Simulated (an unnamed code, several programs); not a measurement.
CaC2 (C2/m) from a database of computed structures, relaxed with PBE in the unnamed code (plane waves, PAW): space group C2/m (No. 12), monoclinic; a = 7.166 Å, b = 3.839 Å, c = 7.447 Å, β = 106.9° in the conventional setting, 16.33 Å³ an atom. Ca has 9 C at 2.56–2.94 Å; C has 1 C at 1.26 Å and 4 Ca at 2.61–2.78 Å; C has 1 C at 1.26 Å and 5 Ca at 2.56–2.94 Å. The cell was then scaled with its shape and fractional coordinates held, which makes it stiffer than a relaxed compression. No spin polarisation and no zero-point or thermal motion.

```
V (Å³/atom)  E (meV/atom)
     15.355         18.83
     15.845          4.52
     16.335          0.00
     17.315         15.34
```

Problem. Pass a cubic E = c₀ + c₁u + c₂u² + c₃u³, with u = V − 16.213 Å³, through these points.

Solution. c₀ = 0.28, c₁ = -4.503, c₂ = 18.436, c₃ = -1.7673 (meV and Å³).

Problem. Where is the minimum, and what bulk modulus follows?

Solution. dE/du = 0 at u = +0.124, so V₀ = 16.34 Å³. B = V₀ d²E/dV² = 16.34 × (2c₂ + 6c₃u) = 16.34 × 35.554 = 581 meV/Å³, and 1 meV/Å³ is 0.16022 GPa: 93 GPa. A third-order Birch-Murnaghan fit to all five points gives 16.34 Å³ and 92 GPa.

Problem. Predict the energy and the pressure at the withheld volume, 16.825 Å³.

Solution. With u = +0.612: E ≈ 4.02 meV and P = −dE/dV ≈ -2.58 GPa. The run gives 3.99 meV and, from its stress, -2.57 GPa.

Time and hardware: 5 of the runs behind this (PBE single point; inputs of 6 atoms) needed 2.6 to 3 s of wall time each (median 2.7 s), on 2 threads of Arm Neoverse V1. Launch command: `dft run input.yaml --threads 2 --pin off --max-ram 3686MiB --backend cpu --events-out ev --progress --plain --runs-dir out`. The hosts were shared with other jobs. The unnamed code was a development build.
